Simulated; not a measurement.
**Fe₃Si: one input, then a changed one**

The cell is the one relaxed in the Materials Project (mp-2199), not relaxed further here; entries there can be hypothetical.

First run: DFT, r2SCAN, all-electron PAW with datasets made for the crystal, scalar-relativistic.

Command: `dft run input.yaml --threads 1 --pin off --max-ram 6144MiB --backend cpu --events-out ev --progress --plain --runs-dir out` The run took 72 s on 1 thread of AMD EPYC 9R45 96-Core Processor (Zen 5), on a shared host, peak memory 1.4 GiB.

```yaml
crystal:
  lattice:
    - [0.0, 2.8136942723, 2.8136942723]
    - [2.8136942723, 0.0, 2.8136942723]
    - [2.8136942723, 2.8136942723, 0.0]
  atoms:
    - { symbol: Fe, position: [0.75, 0.75, 0.75], spin: 3.0 }
    - { symbol: Fe, position: [0.25, 0.25, 0.25], spin: 3.0 }
    - { symbol: Fe, position: [0.5, 0.5, 0.5], spin: 3.0 }
    - { symbol: Si, position: [0.0, 0.0, 0.0] }
magnetization:
  spin_polarized: true
kpoints:
  mp_grid: { grid: [11, 11, 11] }
  band_path:
    path:
      - [0.0, 0.0, 0.0]
      - [0.5, 0.0, 0.5]
      - [0.625, 0.25, 0.625]
      - [0.375, 0.375, 0.75]
      - [0.0, 0.0, 0.0]
      - [0.5, 0.5, 0.5]
      - [0.5, 0.25, 0.75]
      - [0.5, 0.0, 0.5]
    npoints: 8
scf:
  occupations: { method: fermi_dirac, width: 0.08 }
hamiltonian:
  xc: r2scan
  pseudopotentials: { kind: all_electron, datasets: crystal }
output:
  forces: true
  stress: true
  eigenvalues: true
  efg: { contact_densities: true }
```

Result: converged; pressure -0.27 GPa; moment 6.61 μB; 14 SCF iterations.

The input is then changed:

```diff
@@ -26,4 +26,5 @@
 scf:
   occupations: { method: fermi_dirac, width: 0.08 }
+  n_extra_bands: 1
 hamiltonian:
   xc: r2scan
@@ -34,3 +35,4 @@
   eigenvalues: true
   efg: { contact_densities: true }
+accuracy: low
```

Problem. What does the second run give?

Solution. It was refused before any iteration. The program says:
```
Error: hamiltonian.pseudopotentials.datasets: crystal, beside a feature not held to (accuracy, as the run sets its own cutoffs) — the datasets of this kind: all_electron run are made for its crystal, and no such run has been held to what stands beside, or a reason given rules it out; change each as told or leave it out, or set another kind (and leave the keys of all_electron out)
```
